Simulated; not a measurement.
ZrNi (Cmcm), DFT, LDA, PAW with the program's default frozen-core files, scalar-relativistic.

Command: `dft run input.yaml --threads 2 --pin off --max-ram 6144MiB --backend cpu --events-out ev --progress --plain --runs-dir out`

```yaml
crystal:
  lattice:
    - [1.634, -4.9685, 0.0]
    - [1.634, 4.9685, 0.0]
    - [0.0, 0.0, 4.101]
  atoms:
    - { symbol: Zr, position: [0.6391, 0.3609, 0.25] }
    - { symbol: Zr, position: [0.3609, 0.6391, 0.75] }
    - { symbol: Ni, position: [0.9183, 0.0817, 0.25], spin: 18.5 }
    - { symbol: Ni, position: [0.0817, 0.9183, 0.75], spin: 18.5 }
magnetization:
  spin_polarized: true
  initial_magnetization: 37.0
  spin_locking: { lock_magnetization: hard }
kpoints:
  mp_grid: { grid: [8, 8, 6] }
scf:
  occupations: { method: fermi_dirac, width: 0.08 }
  max_iter: 50
  lower_state_search: "off"
hamiltonian:
  xc: lda
  pseudopotentials: { kind: paw }
output:
  forces: true
  stress: true
  eigenvalues: true
```

Q: How does this run end?

A: The calculation finished and met its thresholds. The held moment exceeds what the valence shells can carry, so semicore states are emptied in one spin channel; any energy it gives is meaningless.
```
Warning: output.stress: scf.convergence.dr2_threshold = 1e-7 eV (the SCF's general default) is looser than the 4e-10 eV advised for a printed stress (1e-10 eV for each atom of the cell: 4). What an SCF threshold leaves in a stress goes as its square root, and in the free energy as the threshold itself, and one threshold admits the most on a small cell: of the crystals measured, under no hybrid fun …
Engine: dft
Pseudopotentials: kind: paw
Pseudopotential: Zr, paw, valence charge 12, recommended cutoff 420 eV (normal), Zr.paw
Pseudopotential: Ni, paw, valence charge 18, recommended cutoff 420 eV (normal), Ni.paw
Functional definition: SPW92
  exchange = slater_x
  correlation = pw_c
Crystal: 4 atoms, lattice volume = 66.588 Å³
Basis set: ecut = 420 eV, 1301 PW (Γ)
Bands: 59, of which v1, the nominal top of the filled ones, is band 30 counted from 1 (29 counted from 0)
Symmetry: 8 space group operations
Space group: Cmcm (ITA 63), of the structure as read, at distance tolerance 4.1e-5 Å
Magnetic group: BNS 63.457 (UNI 555), of the structure as read, at distance tolerance 4.1e-5 Å
k-points: 84 of 384
Non-local potential: Zr, projectors of the file, l = 0: 3, l = 1: 2, l = 2: 2, l = 3: 2
Non-local potential: Ni, projectors of the file, l = 0: 3, l = 1: 2, l = 2: 3, l = 3: 1
PAW form: soft (Blöchl's): semilocal exchange-correlation on the pseudo side does not see the compensation charge
PAW frozen core: Zr, regenerated for the run's functional, and the local potential with it (the file was generated under x = pbe(κ = 0.804, μ = 0.2195149727645171), c = pbe(β = 0.06672455060314922))
PAW frozen core: Ni, regenerated for the run's functional, and the local potential with it (the file was generated under x = pbe(κ = 0.804, μ = 0.2195149727645171), c = pbe(β = 0.06672455060314922))
PAW one-centre angular grid: Zr, 590 points (default); XC on 64 Gauss nodes
PAW one-centre angular grid: Ni, 590 points (default); XC on 64 Gauss nodes
Initial density: superposition of atomic densities (chi_scale 0.1, normalization cell)
Starting moments: Σ|m| = 37 μB on 2 of 4 sites
Initial wavefunctions: pseudopotential atomic-orbital guess
Functional: x = slater, c = lda
SCF iter   1: F=—  HF=-19369.450262 eV  |F-HF|=—  |Δ(HF+E_count)|=         —  Δρ=1.14e0 (↑1.14e0 ↓7.24e-1)  dr2=1.09e2  dr2_m=5.29e2  M=37.000 μB ∫|m|=37.000 μB  β_m=0.30  ethr=3.10e-3  ⟨swp⟩=8.2  Hψ=44214  notcnv=0  defer=72
preconditioner: auto → Kerker (q_TF=auto, 2.681 Å⁻¹)  [metal: Δε(μ)=0.003 eV  Ē_g=n/a eV  σ=0.080 eV  W_gap=0.01  n_scr=22 (ndim 8)  ℏωp=25.9 eV  f_vac=0.000  D(μ)=9.59/eV (n_scr^D=164)]
spin=Collinear: Kerker preconditioning applied to the charge; magnetization (m = ρ↑ − ρ↓) channel mixes plain (no charge-response kernel on spin).
SCF iter   2: F=—  HF=-19400.379318 eV  |F-HF|=—  |Δ(HF+E_count)|=    3.09e1  Δρ=7.82e-1 (↑7.82e-1 ↓5.07e-1)  dr2=6.01e1  dr2_m=2.52e2  M=37.000 μB ∫|m|=37.000 μB  β_m=0.63  ethr=3.10e-3  ⟨swp⟩=3.5  Hψ=29470  notcnv=0  defer=837
[...]
SCF iter  11: F=—  HF=-19407.499170 eV  |F-HF|=—  |Δ(HF+E_count)|=   2.59e-6  Δρ=6.75e-5 (↑4.92e-6 ↓6.75e-5)  dr2=3.41e-6  dr2_m=6.20e-7  M=37.000 μB ∫|m|=37.000 μB  β_m=0.89  ethr=4.04e-8  ⟨swp⟩=1.0  Hψ=9106  notcnv=0  defer=830
iter 12 met the thresholds in force, and the SCF goes on: an eigenvalue changes by 0.88 meV, over its tolerance of 0.50 meV (output.eigenvalues, Limitations)
SCF iter  12: F=-19407.499170 eV  HF=-19407.499170 eV  |F-HF|=1.95e-8  |Δ(HF+E_count)|=   6.15e-7  Δρ=9.85e-6 (↑1.59e-6 ↓9.85e-6)  dr2=5.42e-8  dr2_m=1.61e-8  M=37.000 μB ∫|m|=37.000 μB  β_m=0.94  ethr=1.67e-10  ⟨swp⟩=11.2  Hψ=50287  notcnv=0
SCF iter  13: F=-19407.499170 eV  HF=-19407.499170 eV  |F-HF|=1.22e-9  |Δ(HF+E_count)|=   1.38e-8  Δρ=3.85e-6 (↑3.42e-7 ↓3.85e-6)  dr2=4.21e-9  dr2_m=2.21e-9  M=37.000 μB ∫|m|=37.000 μB  ethr=9.03e-11  ⟨swp⟩=2.4  Hψ=29294  notcnv=0
SCF 1 converged in 13 iterations: F = -19407.499170 eV  dr2 = 4.21e-9
[...]
E sigma→0 (E₀):  -19407.396730 eV
Entropy (-TS):   -0.204880 eV (-51.220 meV/atom)
Fermi energy:    11.400443 (↑ 28.234156, ↓ -5.433270) eV
--- Per-component energies (eV) ---
  E_band       = -1197.906636
  E_kinetic    = 1316.624531
  E_local      = -8781.906400  (includes V_loc(G=0)·N_el)
  E_nonlocal   = 1231.859297
  E_hartree    = 3258.652153
  E_xc         = -526.981523
  E_vxc        = -652.922118  (∫ρ·V_xc dr)
  E_paw        = -8611.984847  (= ΣΔE_a)
  E_vpaw       = -828.867515  (= ΣTr[D̂ρ^β])
  E_aug_tail   = 0.000849  (compensation charges beyond the density's cutoff)
  E_ewald      = -7295.167392
  E_core_change = 1.609043  (= ΣΔE_core)
  E_smearing   = -0.204880  (= −TS)
  E_closure    = -0.000000  (closes the sum)
  Σ components = -19407.499170   (vs F -19407.499170, Δ=0.00e0)
--- Forces (eV/Å), atoms counted from 1 ---
  atom   1  Zr    -0.00000000    -6.16773370    -0.00000000
  atom   2  Zr     0.00000000     6.16773370     0.00000000
  atom   3  Ni     0.00000000     5.37457745     0.00000000
  atom   4  Ni    -0.00000000    -5.37457745    -0.00000000
  max |Σ_I F_I| component: 2.78e-17 eV/Å
--- Stress (GPa, compression-positive) ---
      219.809498       0.000000      -0.000000
        0.000000     228.087371      -0.000000
       -0.000000      -0.000000     249.093302
  P = ⅓ Tr σ = 232.3301 GPa (2323.301 kbar)
--- Band table (eV; the first three rows and the last of 168) ---
  k-point 0 ↑: bands = ["-115.1271", "-115.1246", "-75.2260", "-75.2097", "-75.1919", "-75.1826", "-75.1740", "-75.1722", "-32.8665", "-32.8051", "-11.4738", "-11.4025", "-11.3960", "-11.3168", "-11.3022", "-11.2872", "-11.2585", "-11.2234", "-11.2228", "-11.2159", "-10.9969", "-10.9357", "-10.7160", "-10.6276", "-10.4215", "-10.3702", "3.6797", "7.9237", "11.8892", "12.8754", "13.7118", "15.1704" …
  k-point 1 ↑: bands = ["-115.1269", "-115.1248", "-75.2252", "-75.2114", "-75.1907", "-75.1827", "-75.1739", "-75.1723", "-32.8617", "-32.8085", "-11.4586", "-11.4039", "-11.3934", "-11.3874", "-11.3477", "-11.3073", "-11.2317", "-11.2310", "-11.2155", "-11.1786", "-11.0201", "-10.9079", "-10.7406", "-10.6436", "-10.3803", "-10.3448", "3.9642", "7.8685", "11.1740", "13.0243", "14.4711", "14.9295" …
  k-point 2 ↑: bands = ["-115.1266", "-115.1254", "-75.2230", "-75.2154", "-75.1882", "-75.1838", "-75.1736", "-75.1727", "-32.8490", "-32.8182", "-11.4471", "-11.4324", "-11.4098", "-11.4069", "-11.3946", "-11.3645", "-11.2561", "-11.2027", "-11.1978", "-11.1906", "-10.9997", "-10.8434", "-10.8078", "-10.6911", "-10.3074", "-10.2952", "4.7667", "7.1959", "11.0422", "13.0643", "14.1668", "14.7777" …
  k-point 83 ↓: bands = ["-107.9101", "-107.9101", "-68.1232", "-68.1232", "-68.0717", "-68.0717", "-68.0666", "-68.0666", "-27.4031", "-27.4031", "-5.5024", "-5.5024", "-5.1644", "-5.1644", "-5.1523", "-5.1523", "-4.2195", "-4.2195", "-4.0278", "-4.0278", "-3.9909", "-3.9909", "-3.9748", "-3.9748", "-3.9630", "-3.9630", "12.4094", "12.4094", "16.6729", "16.6729", "20.4350", "20.4350", "21.3943",  …
```

Time and hardware: the run behind this (4 atoms in its input) took 16 s of wall time on 2 threads of AMD EPYC 9R14 (Zen 4), with a peak memory of 0.8 GiB. The host was shared, and the program was a development build.
